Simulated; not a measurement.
# YbSe (Fm-3m): equation of state

One table from this session's results is given with a row withheld; the runs are named, their logs left out.

Method: DFT PBE+U (U_eff = 6 eV on Yb 4f), scalar-relativistic, plane waves, PAW.

## Starting point

The structure is cubic, space group Fm-3m (No. 225). The conventional cell has a = 5.968 Å, b = 5.968 Å, c = 5.968 Å, α = 90.00°, β = 90.00°, γ = 90.00°. Yb (site symmetry m-3m) has 6 Se at 2.98 Å as nearest neighbours. Se (site symmetry m-3m) is surrounded by 6 Yb at 2.98 Å.

Structure file:

```
Yb Se
1.0
     0.00000    2.98383    2.98383
     2.98383    0.00000    2.98383
     2.98383    2.98383    0.00000
Yb Se
1 1
Direct
  0.00000 0.00000 0.00000
  0.50000 0.50000 0.50000
```

This cell comes from an earlier session at PBE+U (U_eff = 6 eV on Yb 4f): 26.566 Å³/atom at -0.02 GPa, on a 10×10×10 mesh.

Volume factors to run: 0.980, 1.020, 0.960, 1.040.

Set-up of the first run:

input.yaml

```yaml
crystal:
  lattice:
    - [0.0, 2.9638084858, 2.9638084858]
    - [2.9638084858, 0.0, 2.9638084858]
    - [2.9638084858, 2.9638084858, 0.0]
  atoms:
    - { symbol: Yb, position: [0.0, 0.0, 0.0] }
    - { symbol: Se, position: [0.5, 0.5, 0.5] }
basis:
  ecutwfc: 420
  ecutrho_ratio: 4
kpoints:
  mp_grid: { grid: [10, 10, 10] }
hamiltonian:
  xc: pbe
  hubbard: { sites: [{ species: Yb, l: f, u_eff: 6.0 }] }
scf:
  occupations: { method: gaussian, width: 0.05 }
output:
  forces: true
  stress: true
  eigenvalues: true
  populations: true
  hubbard: { sites: [{ species: Yb, l: f }] }
```

The run is started by

```console
$ dft run input.yaml --threads 2 --pin off --max-ram 5120MiB --backend cpu --events-out ev --progress --plain --runs-dir out
```

Among the steps run: At 0.980 of the relaxed volume; Volume × 1.020; Scaling the volume by 0.960; Scaling the volume by 1.040.

One table of the session follows, with a row left open; its other results are not shown here.

It belongs to the step «The fit». 

| volume (Å³/atom) | energy (meV/atom) | pressure (GPa) | gap (eV) |
| --- | --- | --- | --- |
| 25.503 | 6.62 | 2.09 | 0.99 |
| 26.035 | 1.57 | 0.98 | 1.09 |
| 26.566 | 0.00 | -0.02 | 1.19 |
| 27.097 | ? | ? | ? |
| 27.629 | 6.05 | -1.74 | 1.37 |

Q: Estimate the row for volume (Å³/atom) = 27.097 from the others.

Worked estimate for «energy (meV/atom)». A straight line through the neighbours (26.566, 0.00) and (27.629, 6.05) gives 0.00 + (6.05 − 0.00) × (27.097 − 26.566) / (27.629 − 26.566) = 3.02; a parabola fitted to 3 rows on both sides gives 1.49.

**Answer.** energy (meV/atom): 1.60; pressure (GPa): -0.93; gap (eV): 1.28. In «energy (meV/atom)» the line misses by +1.42 and the parabola by -0.11.

Cost: 5 of the runs behind this (PBE+U single point; inputs of 2 atoms) took 3.6 to 13 s of wall time each (median 3.7 s), on 2 threads of Arm Neoverse V1. The hosts were shared, and the program was a development build.
